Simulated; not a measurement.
# ZrB: properties at the relaxed cell

Aim: for ZrB, compute bands, density of states and charges and measure the bulk modulus from energies at several volumes.

Method: DFT PBEsol, scalar-relativistic, plane waves, PAW.

2 further runs of the same task are left out: 2 set aside as unsound or not needed.

## 1. Starting point

Symmetry: Fm-3m, No. 225, cubic system. The conventional cell has a = 4.862 Å, b = 4.862 Å, c = 4.862 Å, α = 90.00°, β = 90.00°, γ = 90.00°. Around Zr (site symmetry m-3m) lie 6 B at 2.43 Å. B (site symmetry m-3m) has 6 Zr at 2.43 Å in its first shell of neighbours.

Structure file:

```cif
data_structure
_symmetry_space_group_name_H-M 'P 1'
_symmetry_Int_Tables_number 1
_cell_length_a 3.4381
_cell_length_b 3.4381
_cell_length_c 3.4381
_cell_angle_alpha 60.000
_cell_angle_beta 60.000
_cell_angle_gamma 60.000
_cell_volume 28.74
loop_
_atom_site_label
_atom_site_type_symbol
_atom_site_fract_x
_atom_site_fract_y
_atom_site_fract_z
_atom_site_occupancy
Zr1 Zr 0.00000 0.00000 0.00000 1
B1 B 0.50000 0.50000 0.50000 1
```

This cell was relaxed beforehand with the same method: volume 14.37 Å³/atom, gap on the mesh none (metal).

## 2. Bands, states and charges

The input, input.yaml:

```yaml
crystal:
  lattice:
    - [0.0, 2.4311025527, 2.4311025527]
    - [2.4311025527, 0.0, 2.4311025527]
    - [2.4311025527, 2.4311025527, 0.0]
  atoms:
    - { symbol: Zr, position: [0.0, 0.0, 0.0] }
    - { symbol: B, position: [0.5, 0.5, 0.5] }
basis:
  ecutwfc: 420
kpoints:
  mp_grid: { grid: [14, 14, 14] }
  band_path:
    path:
      - [[0.0, 0.0, 0.0], [0.5, 0.0, 0.5], [0.625, 0.25, 0.625]]
      - [[0.375, 0.375, 0.75], [0.0, 0.0, 0.0], [0.5, 0.5, 0.5], [0.5, 0.25, 0.75], [0.5, 0.0, 0.5]]
    npoints: 14
hamiltonian:
  xc: pbesol
scf:
  occupations: { method: gaussian, width: 0.1 }
  n_extra_bands: 6
output:
  forces: true
  stress: true
  eigenvalues: true
  populations: true
  dos: { projected: true, de: 0.02, nscf_kmesh: { grid: [21, 21, 21] } }
  bader: true
  write_density: true
  write_potential: true
  elf: true
  volumetric_format: npy
```

Started as:

```
$ dft run input.yaml --threads 1 --pin off --max-ram 2560MiB --backend cpu --events-out ev --progress --plain --runs-dir out
```

Standard output, cut to the lines that bear on the results:

```text
Warning: RAYON_NUM_THREADS=1 ignored (pool sized by the plan → 1); use --threads N
scf.n_extra_bands = 6 over 8 filled bands (N_el = 15.0): the run solves 14 bands
[...]
Pseudopotentials: kind: paw
Pseudopotential: Zr, paw, valence charge 12, recommended cutoff 420 eV (normal), Zr.paw
Pseudopotential: B, paw, valence charge 3, recommended cutoff 420 eV (normal), B.paw
Functional definition: PBEsol
[...]
Crystal: 2 atoms, lattice volume = 28.737 Å³
Basis set: ecut = 420 eV, 537 PW (Γ), exchange–correlation on 48×48×48 points (8 copies of the dense FFT grid, shifted against one another)
Bands: 14, of which v1, the nominal top of the filled ones, is band 8 counted from 1 (7 counted from 0)
Symmetry: 48 space group operations
Space group: Fm-3m (ITA 225), of the structure as read, at distance tolerance 3.1e-5 Å
k-points: 104 of 2744
[...]
SCF iter   1: F=—  HF=-4282.111547 eV  |F-HF|=—  |Δ(HF+E_count)|=         —  Δρ=4.50e-3  dr2=6.81e-3  ethr=1.77e-3  ⟨swp⟩=5.0  Hψ=7025  notcnv=0
[...]
SCF iter   6: F=-4282.109073 eV  HF=-4282.109073 eV  |F-HF|=1.19e-9  |Δ(HF+E_count)|=   1.96e-8  Δρ=2.46e-6  dr2=1.92e-9  ethr=4.87e-10  ⟨swp⟩=8.5  Hψ=8196  notcnv=0
[...]
NSCF: frozen V_eff on 86 k-points
NSCF: frozen V_eff on 286 k-points
SCF converged after 6 iterations
Free energy (F): -4282.109073 eV
[...]
E sigma→0 (E₀):  -4282.105887 eV
Entropy (-TS):   -0.006372 eV (-3.186 meV/atom)
Fermi energy:    12.423091 eV
[...]
--- Forces (eV/Å), atoms counted from 1 ---
  atom   1  Zr    -0.00000000     0.00000000     0.00000000
  atom   2  B      0.00000000     0.00000000     0.00000000
[...]
--- Stress (GPa, compression-positive) ---
       -0.001571       0.000000      -0.000000
        0.000000      -0.001571       0.000000
        0.000000      -0.000000      -0.001571
  P = ⅓ Tr σ = -0.0016 GPa (-0.016 kbar)
--- Band table (eV; the first three rows and the last of 104) ---
  k-point 0: bands = ["-34.8242", "-12.6714", "-12.6714", "-12.6714", "4.3424", "14.1667", "14.1667", "14.1667", "15.6469", "15.6469", "15.9434", "15.9434", "15.9434", "23.1192"]
[...]
--- Löwdin populations: 2 sites ---
  site symbol       q [e]
     0     Zr     11.3539
     1      B      3.6147
  spilling = 0.002094 (of n_electrons = 15.000000)
--- Bader charges: 2 sites ---
  site symbol  charge [e]  shift [e]
     0     Zr      1.4965     0.0008
     1      B     -1.4965     0.0008
  estimated error of the sums over rays = 7.8e-4 e
```

Wall time 14 s (1 thread of Arm Neoverse V2, shared host); peak memory 0.32 GiB.

By site:

| atom | Löwdin electrons | Bader charge (e) | Bader volume (Å³) |
| --- | --- | --- | --- |
| Zr1 | 11.35 | +1.50 | 13.6 |
| B2 | 3.61 | -1.50 | 15.1 |

From bands.tsv, the levels nearest the Fermi level at the path's corners, in eV from the Fermi level:

```
point  band 5  band 6  band 7  band 8  band 9  band 10  band 11
    Γ   -8.08    1.74    1.74    1.74    3.22     3.22     3.52
    X   -6.13   -0.86   -0.72    2.14    2.14     4.70     5.90
    U   -5.45   -1.68   -0.96    0.21    2.81     5.20     6.24
    K   -5.45   -1.68   -0.96    0.21    2.81     5.20     6.24
    Γ   -8.08    1.74    1.74    1.74    3.22     3.22     3.52
    L   -4.05   -3.89   -1.19   -1.19    4.95     4.95     6.27
    W   -5.33   -1.07   -1.07   -0.90    4.56     4.56     5.91
    X   -6.13   -0.86   -0.72    2.14    2.14     4.70     5.90
```

States per cell in windows of 1 eV, from dos.tsv and pdos.tsv (zero at the Fermi level):

```
from  to  total  Zr 4d  B 2s  B 2p
  -8  -7   0.12   0.00  0.04  0.00
  -7  -6   0.35   0.04  0.14  0.03
  -6  -5   1.16   0.40  0.55  0.05
  -5  -4   0.37   0.10  0.22  0.02
  -4  -3   0.15   0.06  0.02  0.06
  -3  -2   0.80   0.33  0.05  0.35
  -2  -1   1.34   0.59  0.04  0.63
  -1   0   2.70   1.46  0.03  1.14
   0   1   0.76   0.40  0.01  0.34
   1   2   0.41   0.22  0.00  0.18
   2   3   0.75   0.45  0.01  0.25
   3   4   0.95   0.71  0.02  0.18
   4   5   1.58   1.26  0.04  0.24
   5   6   1.88   1.37  0.04  0.38
```

A further 8 or so states lie below the table's range.

Axes a, b and c in the maps are those of this run's conventional cell (a, b, c = 4.862, 4.862, 4.862 Å).

Density in a lattice plane of the grid's cell (edges 4.86 and 4.86 Å, at 0.000 of the third edge), which holds Zr and B.

Ten even steps from '0' (0.17 e/Å³) to '9' (4.03 e/Å³):
```
999621000111011100012699
986310000011111000001368
442100000000100000000124
110000000000000000000001
000000000000000000000000
000000000001110000000000
100000000124442100000000
111000001368986310000011
011100012699999621000111
001100013798689731000110
011100012699999621000111
111000001368986310000011
100000000124442100000000
000000000001110000000000
000000000000000000000000
110000000000000000000001
442100000000100000000124
986310000011111000001368
999621000111011100012699
689731000110001100013798
```
Columns run along the first of these edges and rows up along the second, over one cell in 24 and 20 even steps from the bottom left corner. Atoms in the plane (fractional): Zr at (0.00, 0.00), Zr at (0.50, 0.50), B at (0.00, 0.50), B at (0.50, 0.00).

ELF in the same plane.

Ten even steps from ' ' (0.00) to '@' (0.80):
```
--++@@@@##==--**%%%%++..  ..++%%%%**--==##@@@@++
@@@@@@%%++::--**%%@@%%**++**%%@@%%**--::++%%@@@@
@@@@##++::..--++%%@@@@@@%%@@@@@@%%++--..::++##@@
++==--::....--==****##########****==--....::--==
------------------------------------------------
######****==--....::--==++==--::....--==****####
%%@@@@@@%%++--..::++##@@@@@@##++::..--++%%@@@@@@
++**%%@@%%**--::++%%@@@@@@@@@@%%++::--**%%@@%%**
  ..++%%%%**--==##@@@@++--++@@@@##==--**%%%%++..
    --##%%**--==%%@@%%::  ::%%@@%%==--**%%##--  
  ..++%%%%**--==##@@@@++--++@@@@##==--**%%%%++..
++**%%@@%%**--::++%%@@@@@@@@@@%%++::--**%%@@%%**
%%@@@@@@%%++--..::++##@@@@@@##++::..--++%%@@@@@@
######****==--....::--==++==--::....--==****####
------------------------------------------------
++==--::....--==****##########****==--....::--==
@@@@##++::..--++%%@@@@@@%%@@@@@@%%++--..::++##@@
@@@@@@%%++::--**%%@@%%**++**%%@@%%**--::++%%@@@@
--++@@@@##==--**%%%%++..  ..++%%%%**--==##@@@@++
  ::%%@@%%==--**%%##--      --##%%**--==%%@@%%::
```
Columns run along the first of these edges and rows up along the second, over one cell in 24 and 20 even steps from the bottom left corner. Atoms in the plane (fractional): Zr at (0.00, 0.00), Zr at (0.50, 0.50), B at (0.00, 0.50), B at (0.50, 0.00).

Both are smooth fields of the valence electrons: close to the nuclei they are not physical.

Maxima of ELF outside the ion cores: 0.77 beside B, off the lines to its neighbours, 0.9 Å from B.

## 3. Volume × 0.97

The input, input.yaml:

```yaml
crystal:
  lattice:
    - [0.0, 2.4065442822, 2.4065442822]
    - [2.4065442822, 0.0, 2.4065442822]
    - [2.4065442822, 2.4065442822, 0.0]
  atoms:
    - { symbol: Zr, position: [0.0, 0.0, 0.0] }
    - { symbol: B, position: [0.5, 0.5, 0.5] }
basis:
  ecutwfc: 420
kpoints:
  mp_grid: { grid: [14, 14, 14] }
hamiltonian:
  xc: pbesol
scf:
  occupations: { method: gaussian, width: 0.1 }
output:
  forces: true
  stress: true
  eigenvalues: true
```

Started as:

```
$ dft run input.yaml --threads 1 --pin off --max-ram 2560MiB --backend cpu --events-out ev --progress --plain --runs-dir out
```

Standard output, cut to the lines that bear on the results:

```text
Warning: RAYON_NUM_THREADS=1 ignored (pool sized by the plan → 1); use --threads N
[...]
[... 4 set-up lines as earlier in the session ...]
[...]
Crystal: 2 atoms, lattice volume = 27.875 Å³
Basis set: ecut = 420 eV, 537 PW (Γ), exchange–correlation on 48×48×48 points (8 copies of the dense FFT grid, shifted against one another)
Bands: 12, of which v1, the nominal top of the filled ones, is band 8 counted from 1 (7 counted from 0)
[... 1 set-up line as earlier in the session ...]
Space group: Fm-3m (ITA 225), of the structure as read, at distance tolerance 3.0e-5 Å
k-points: 104 of 2744
[...]
SCF iter   1: F=—  HF=-4282.097251 eV  |F-HF|=—  |Δ(HF+E_count)|=         —  Δρ=4.59e-3  dr2=6.81e-3  ethr=1.77e-3  ⟨swp⟩=5.0  Hψ=6236  notcnv=0
[...]
SCF iter   6: F=-4282.094715 eV  HF=-4282.094715 eV  |F-HF|=2.76e-9  |Δ(HF+E_count)|=   3.49e-8  Δρ=5.19e-6  dr2=4.95e-9  ethr=6.67e-10  ⟨swp⟩=5.5  Hψ=5392  notcnv=0
[...]
SCF converged after 6 iterations
Free energy (F): -4282.094715 eV
[...]
E sigma→0 (E₀):  -4282.091673 eV
Entropy (-TS):   -0.006084 eV (-3.042 meV/atom)
Fermi energy:    12.860521 eV
[...]
--- Forces (eV/Å), atoms counted from 1 ---
  atom   1  Zr    -0.00000000     0.00000000    -0.00000000
  atom   2  B      0.00000000     0.00000000    -0.00000000
[...]
--- Stress (GPa, compression-positive) ---
        5.469697       0.000000       0.000000
       -0.000000       5.469697       0.000000
       -0.000000      -0.000000       5.469697
  P = ⅓ Tr σ = 5.4697 GPa (54.697 kbar)
--- Band table (eV; the first three rows and the last of 104) ---
  k-point 0: bands = ["-34.2462", "-12.0814", "-12.0814", "-12.0814", "4.7226", "14.6431", "14.6431", "14.6431", "16.1935", "16.1935", "16.4574", "16.4574"]
[...]
```

Wall time 1.8 s (1 thread of Arm Neoverse V2, shared host); peak memory 0.31 GiB.

## 4. The cell scaled to 1.03 of its volume

input.yaml: that of step 3 with these lines changed.

```diff
@@ -2,5 +2,5 @@
   lattice:
-    - [0.0, 2.4065442822, 2.4065442822]
-    - [2.4065442822, 0.0, 2.4065442822]
-    - [2.4065442822, 2.4065442822, 0.0]
+    - [0.0, 2.4551744405, 2.4551744405]
+    - [2.4551744405, 0.0, 2.4551744405]
+    - [2.4551744405, 2.4551744405, 0.0]
   atoms:
```

Started as:

```
$ dft run input.yaml --threads 1 --pin off --max-ram 2560MiB --backend cpu --events-out ev --progress --plain --runs-dir out
```

Standard output, cut to the lines that bear on the results:

```text
Warning: RAYON_NUM_THREADS=1 ignored (pool sized by the plan → 1); use --threads N
[...]
[... 4 set-up lines as earlier in the session ...]
[...]
Crystal: 2 atoms, lattice volume = 29.599 Å³
Basis set: ecut = 420 eV, 561 PW (Γ), exchange–correlation on 48×48×48 points (8 copies of the dense FFT grid, shifted against one another)
Bands: 12, of which v1, the nominal top of the filled ones, is band 8 counted from 1 (7 counted from 0)
[... 2 set-up lines as earlier in the session ...]
k-points: 104 of 2744
[...]
SCF iter   1: F=—  HF=-4282.098614 eV  |F-HF|=—  |Δ(HF+E_count)|=         —  Δρ=4.35e-3  dr2=6.61e-3  ethr=1.77e-3  ⟨swp⟩=4.9  Hψ=6247  notcnv=0
[...]
SCF iter   6: F=-4282.096059 eV  HF=-4282.096059 eV  |F-HF|=5.98e-10  |Δ(HF+E_count)|=   1.30e-8  Δρ=2.43e-6  dr2=9.79e-10  ethr=2.10e-10  ⟨swp⟩=2.3  Hψ=4135  notcnv=0
[...]
SCF converged after 6 iterations
Free energy (F): -4282.096059 eV
[...]
E sigma→0 (E₀):  -4282.092732 eV
Entropy (-TS):   -0.006655 eV (-3.328 meV/atom)
Fermi energy:    12.007903 eV
[...]
--- Forces (eV/Å), atoms counted from 1 ---
  atom   1  Zr    -0.00000000     0.00000000    -0.00000000
  atom   2  B      0.00000000     0.00000000    -0.00000000
[...]
--- Stress (GPa, compression-positive) ---
       -4.721294      -0.000000       0.000000
        0.000000      -4.721294      -0.000000
        0.000000       0.000000      -4.721294
  P = ⅓ Tr σ = -4.7213 GPa (-47.213 kbar)
--- Band table (eV; the first three rows and the last of 104) ---
  k-point 0: bands = ["-35.3756", "-13.2322", "-13.2322", "-13.2322", "3.9880", "13.7137", "13.7137", "13.7137", "15.1280", "15.1280", "15.4558", "15.4558"]
[...]
```

It took 1.8 s on 1 thread of Arm Neoverse V2, shared host; peak memory 0.31 GiB.

## 5. Point at V/V0 = 0.94

input.yaml: that of step 4 with these lines changed.

```diff
@@ -2,5 +2,5 @@
   lattice:
-    - [0.0, 2.4551744405, 2.4551744405]
-    - [2.4551744405, 0.0, 2.4551744405]
-    - [2.4551744405, 2.4551744405, 0.0]
+    - [0.0, 2.3814742895, 2.3814742895]
+    - [2.3814742895, 0.0, 2.3814742895]
+    - [2.3814742895, 2.3814742895, 0.0]
   atoms:
```

Started as:

```
$ dft run input.yaml --threads 1 --pin off --max-ram 2560MiB --backend cpu --events-out ev --progress --plain --runs-dir out
```

Standard output, cut to the lines that bear on the results:

```text
Warning: RAYON_NUM_THREADS=1 ignored (pool sized by the plan → 1); use --threads N
[...]
[... 4 set-up lines as earlier in the session ...]
[...]
Crystal: 2 atoms, lattice volume = 27.013 Å³
Basis set: ecut = 420 eV, 531 PW (Γ), exchange–correlation on 48×48×48 points (8 copies of the dense FFT grid, shifted against one another)
Bands: 12, of which v1, the nominal top of the filled ones, is band 8 counted from 1 (7 counted from 0)
[... 2 set-up lines as earlier in the session ...]
k-points: 104 of 2744
[...]
SCF iter   1: F=—  HF=-4282.051358 eV  |F-HF|=—  |Δ(HF+E_count)|=         —  Δρ=4.88e-3  dr2=7.49e-3  ethr=1.77e-3  ⟨swp⟩=5.0  Hψ=6243  notcnv=0
[...]
SCF iter   6: F=-4282.048638 eV  HF=-4282.048638 eV  |F-HF|=2.43e-9  |Δ(HF+E_count)|=   1.66e-8  Δρ=4.80e-6  dr2=4.08e-9  ethr=6.67e-10  ⟨swp⟩=5.6  Hψ=5172  notcnv=0
[...]
SCF converged after 6 iterations
Free energy (F): -4282.048638 eV
[...]
E sigma→0 (E₀):  -4282.045725 eV
Entropy (-TS):   -0.005824 eV (-2.912 meV/atom)
Fermi energy:    13.322337 eV
[...]
--- Forces (eV/Å), atoms counted from 1 ---
  atom   1  Zr    -0.00000000     0.00000000    -0.00000000
  atom   2  B      0.00000000    -0.00000000     0.00000000
[...]
--- Stress (GPa, compression-positive) ---
       11.816032      -0.000000       0.000000
        0.000000      11.816032       0.000000
        0.000000       0.000000      11.816032
  P = ⅓ Tr σ = 11.8160 GPa (118.160 kbar)
--- Band table (eV; the first three rows and the last of 104) ---
  k-point 0: bands = ["-33.6393", "-11.4595", "-11.4595", "-11.4595", "5.1313", "15.1450", "15.1450", "15.1450", "16.7704", "16.7704", "17.0008", "17.0008"]
[...]
```

It took 1.9 s on 1 thread of Arm Neoverse V2, shared host; peak memory 0.3 GiB.

## 6. The cell scaled to 1.06 of its volume

input.yaml: that of step 5 with these lines changed.

```diff
@@ -2,5 +2,5 @@
   lattice:
-    - [0.0, 2.3814742895, 2.3814742895]
-    - [2.3814742895, 0.0, 2.3814742895]
-    - [2.3814742895, 2.3814742895, 0.0]
+    - [0.0, 2.4787833354, 2.4787833354]
+    - [2.4787833354, 0.0, 2.4787833354]
+    - [2.4787833354, 2.4787833354, 0.0]
   atoms:
@@ -20 +20,5 @@
   eigenvalues: true
+  write_density: true
+  write_potential: true
+  elf: true
+  volumetric_format: npy
```

Started as:

```
$ dft run input.yaml --threads 1 --pin off --max-ram 2560MiB --backend cpu --events-out ev --progress --plain --runs-dir out
```

Standard output, cut to the lines that bear on the results:

```text
Warning: RAYON_NUM_THREADS=1 ignored (pool sized by the plan → 1); use --threads N
[...]
[... 4 set-up lines as earlier in the session ...]
[...]
Crystal: 2 atoms, lattice volume = 30.461 Å³
Basis set: ecut = 420 eV, 609 PW (Γ), exchange–correlation on 48×48×48 points (8 copies of the dense FFT grid, shifted against one another)
Bands: 12, of which v1, the nominal top of the filled ones, is band 8 counted from 1 (7 counted from 0)
[... 2 set-up lines as earlier in the session ...]
k-points: 104 of 2744
[...]
SCF iter   1: F=—  HF=-4282.062125 eV  |F-HF|=—  |Δ(HF+E_count)|=         —  Δρ=4.35e-3  dr2=6.99e-3  ethr=1.77e-3  ⟨swp⟩=4.9  Hψ=6234  notcnv=0
[...]
SCF iter   6: F=-4282.059423 eV  HF=-4282.059423 eV  |F-HF|=6.75e-10  |Δ(HF+E_count)|=   1.21e-8  Δρ=2.63e-6  dr2=1.11e-9  ethr=2.02e-10  ⟨swp⟩=5.3  Hψ=6613  notcnv=0
[...]
SCF converged after 6 iterations
Free energy (F): -4282.059423 eV
[...]
E sigma→0 (E₀):  -4282.055968 eV
Entropy (-TS):   -0.006910 eV (-3.455 meV/atom)
Fermi energy:    11.613186 eV
[...]
--- Forces (eV/Å), atoms counted from 1 ---
  atom   1  Zr    -0.00000000    -0.00000000    -0.00000000
  atom   2  B      0.00000000    -0.00000000    -0.00000000
[...]
--- Stress (GPa, compression-positive) ---
       -8.793651      -0.000000       0.000000
       -0.000000      -8.793651      -0.000000
        0.000000      -0.000000      -8.793651
  P = ⅓ Tr σ = -8.7937 GPa (-87.937 kbar)
--- Band table (eV; the first three rows and the last of 104) ---
  k-point 0: bands = ["-35.9017", "-13.7658", "-13.7658", "-13.7658", "3.6566", "13.2825", "13.2825", "13.2825", "14.6347", "14.6347", "14.9921", "14.9921"]
[...]
```

Wall time 2.6 s (1 thread of Arm Neoverse V2, shared host); peak memory 0.31 GiB.

The maps below are laid out on this run's own conventional cell (a, b, c = 4.958, 4.958, 4.958 Å).

Density in a lattice plane of the grid's cell (edges 4.96 and 4.96 Å, at 0.000 of the third edge), which holds Zr and B.

Ten even steps from ' ' (0.15 e/Å³) to '@' (4.01 e/Å³):
```
@@@@@@**::        ......  ......        ::**@@@@
@@%%**--..          ..........          ..--**%%
====::..                                  ..::==
....                                          ..
                                                
                      ......                    
                  ..::======::..                
......          ..--**%%@@%%**--..          ....
  ......        ::**@@@@@@@@@@**::        ......
    ....      ..--##@@%%**%%@@##--..      ....  
  ......        ::**@@@@@@@@@@**::        ......
......          ..--**%%@@%%**--..          ....
                  ..::======::..                
                      ......                    
                                                
....                                          ..
====::..                                  ..::==
@@%%**--..          ..........          ..--**%%
@@@@@@**::        ......  ......        ::**@@@@
**%%@@##--..      ....      ....      ..--##@@%%
```
Columns run along the first of these edges and rows up along the second, over one cell in 24 and 20 even steps from the bottom left corner. Atoms in the plane (fractional): Zr at (0.00, 0.00), Zr at (0.50, 0.50), B at (0.00, 0.50), B at (0.50, 0.00).

ELF in the same plane.

Ten even steps from '0' (0.00) to '9' (0.80):
```
369973368851015886337996
999852368986568986325899
997421358999999985312479
543211346677777664321234
333333333333333333333333
777664311234543212346677
999985312479997421358999
568986325899999852368986
015886337996369973368851
003786348982028984368730
015886337996369973368851
568986325899999852368986
999985312479997421358999
777664321234543211346677
333333333333333333333333
543212346677777664311234
997421358999999985312479
999852368986568986325899
369973368851015886337996
028984368730003786348982
```
Columns run along the first of these edges and rows up along the second, over one cell in 24 and 20 even steps from the bottom left corner. Atoms in the plane (fractional): Zr at (0.00, 0.00), Zr at (0.50, 0.50), B at (0.00, 0.50), B at (0.50, 0.00).

Both are smooth fields of the valence electrons: close to the nuclei they are not physical.

The highest ELF values outside the cores: 0.77 beside B, off the lines to its neighbours, 0.9 Å from B.

## 7. Equation of state

| volume (Å³/atom) | energy above the lowest point (meV/atom) | pressure (GPa) | gap on the mesh (eV) |
| --- | --- | --- | --- |
| 13.506 | 30.1 | 11.82 | 0.00 |
| 13.937 | 7.1 | 5.47 | 0.00 |
| 14.368 | 0.0 | 0.00 | 0.00 |
| 14.800 | 6.6 | -4.72 | 0.00 |
| 15.231 | 25.0 | -8.79 | 0.00 |

## 8. Results

| quantity | value |
| --- | --- |
| gap | none (metal) |
| states at the Fermi level | 1.15 per eV per cell |
| Bader charges | Zr +1.50, B -1.50 e |
| equilibrium volume of the fit | 14.37 Å³/atom |
| bulk modulus | 169 GPa |
| its pressure derivative | 3.9 |

It comes out metallic. Of the projected weight within 0.25 eV of the Fermi level, the largest part is Zr 4d (55 %) and B 2p (43 %). Bader charges reach 1.5 e, so charge transfer in this metal is strong. The fit puts the minimum at 14.37 Å³/atom with B = 169 GPa and B' = 3.9.
